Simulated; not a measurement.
This script for a point defect in a supercell of Ba3PbO, space group Pm-3m with the program through its Python package holds a mistake.

`run_defect.py`
```python
import dft as az
import numpy as np


def main() -> None:
    lattice = az.Lattice.of(
        (5.459, 0.0, 0.0),
        (0.0, 5.459, 0.0),
        (0.0, 0.0, 5.459),
    )
    sites = [
        ('Ba', (0.0, 0.5, 0.5)),
        ('Ba', (0.5, 0.0, 0.5)),
        ('Ba', (0.5, 0.5, 0.0)),
        ('Pb', (0.0, 0.0, 0.0)),
        ('O', (0.5, 0.5, 0.5)),
    ]
    structure = az.Crystal(lattice=lattice)
    for symbol, position in sites:
        structure = structure.atom(symbol, position)
    host = structure.supercell(2, 2, 1)
    defective = host.vacancy('O', at=(0.5, 0.5, 0.5))

    def prepare(structure):
        return (
            structure.calculation()
            .functional('r2scan')
            .basis(650)
            .kpoints(mesh=(2, 2, 3))
            .occupations('gaussian', width=0.1)
            .mixing('anderson', beta=1.5, ndim=2)
            .scf(max_iterations=95)
            .band_table()
        )


    perfect = prepare(host).run().report
    job = prepare(defective).forces()
    outcome = job.run()
    summary = outcome.report

    n_host, n_defect = len(perfect['lattice']['sites']), len(summary['lattice']['sites'])
    print(f'perfect cell: {n_host} atoms, F = {perfect["free_energy_ev"]:.4f} eV')
    print(f'defect cell:  {n_defect} atoms, F = {summary["free_energy_ev"]:.4f} eV')
    print(f'difference {summary["free_energy_ev"] - perfect["free_energy_ev"]:.4f} eV (no chemical potentials)')

    for label, run in (('perfect', perfect), ('defect', summary)):
        levels, filled = np.array(run['eigenvalues_ev'][0]), np.array(run['occupations'][0])
        top = int(np.argmin(np.abs(levels - run['fermi_energy_ev'])))
        window = slice(max(top - 3, 0), top + 4)
        print(label, 'levels near E_F at the first k-point:', ', '.join(f'{e - run["fermi_energy_ev"]:.2f} ({f:.2f})' for e, f in zip(levels[window], filled[window])))

    for site in outcome.lattice.sites:
        print(f'{site.symbol:2s}', ' '.join(f'{v:8.4f}' for v in site.position_ang))


if __name__ == '__main__':
    main()
```

Running `python run_defect.py` prints:
```text
Traceback (most recent call last):
  File "run_defect.py", line 58, in <module>
    main()
    ~~~~^^
  File "run_defect.py", line 37, in main
    perfect = prepare(host).run().report
              ~~~~~~~~~~~~~~~~~^^
  ...
dft.RefusalError: invalid value for `scf.mixing.beta`: must be finite and in (0, 1]; got 1.5
```
(Library frames cut from the traceback.)

Why does it end like this?

The fault: the mixing step is too large. The correction:

```diff
--- before
+++ after
@@ -30,3 +30,2 @@
             .occupations('gaussian', width=0.1)
-            .mixing('anderson', beta=1.5, ndim=2)
             .scf(max_iterations=95)
```

After the fix:

```console
$ python run_defect.py
perfect cell: 20 atoms, F = -121552.8538 eV
defect cell:  19 atoms, F = -120980.1629 eV
difference 572.6909 eV (no chemical potentials)
perfect levels near E_F at the first k-point: -0.97 (2.00), -0.25 (2.00), -0.25 (2.00), 0.04 (0.62), 0.04 (0.59), 0.04 (0.59), 0.13 (0.07)
defect levels near E_F at the first k-point: -0.28 (2.00), -0.02 (1.27), -0.02 (1.17), -0.02 (1.17), 0.09 (0.21), 0.10 (0.16), 0.10 (0.16)
Ba   0.0000   2.7295   2.7295
Ba   2.7295   0.0000   2.7295
Ba   2.7295   2.7295   0.0000
Pb   0.0000   0.0000   0.0000
Ba   0.0000   8.1885   2.7295
Ba   2.7295   5.4590   2.7295
Ba   2.7295   8.1885   0.0000
Pb   0.0000   5.4590   0.0000
O    2.7295   8.1885   2.7295
Ba   5.4590   2.7295   2.7295
Ba   8.1885   0.0000   2.7295
Ba   8.1885   2.7295   0.0000
Pb   5.4590   0.0000   0.0000
O    8.1885   2.7295   2.7295
Ba   5.4590   8.1885   2.7295
Ba   8.1885   5.4590   2.7295
Ba   8.1885   8.1885   0.0000
Pb   5.4590   5.4590   0.0000
O    8.1885   8.1885   2.7295
```

Reading the output:
- Total energies depend on the potentials; only differences at equal settings carry meaning. A total without «per atom» is that of the whole cell that was run.
- The computed bands are complete only to about 1.7 eV above the Fermi level.
- The atoms stand at ideal sites; relaxing them can change energy and levels by an eV or more.
- The difference holds no chemical potentials.
- Each cell's levels count from its own Fermi level and aren't aligned; one k-point can hide that the defect cell is metallic.
- The structure is a deposited one; some such entries were measured under pressure or heat, so a shift against it needn't be the functional's error alone.
- Gaps and levels are Kohn-Sham values on a finite set of k-points, without spin-orbit coupling.
- The supercell is small, so the defect meets its images and the energies aren't those of an isolated defect; a partly filled defect level may also lower its energy by spin or distortion. For a charged cell the difference holds no correction, alignment or term for the electrons' reservoir.
- The whole script took 4.4 min on 1 thread of Arm Neoverse V1, with other jobs on the host, peak memory 2.6 GiB.
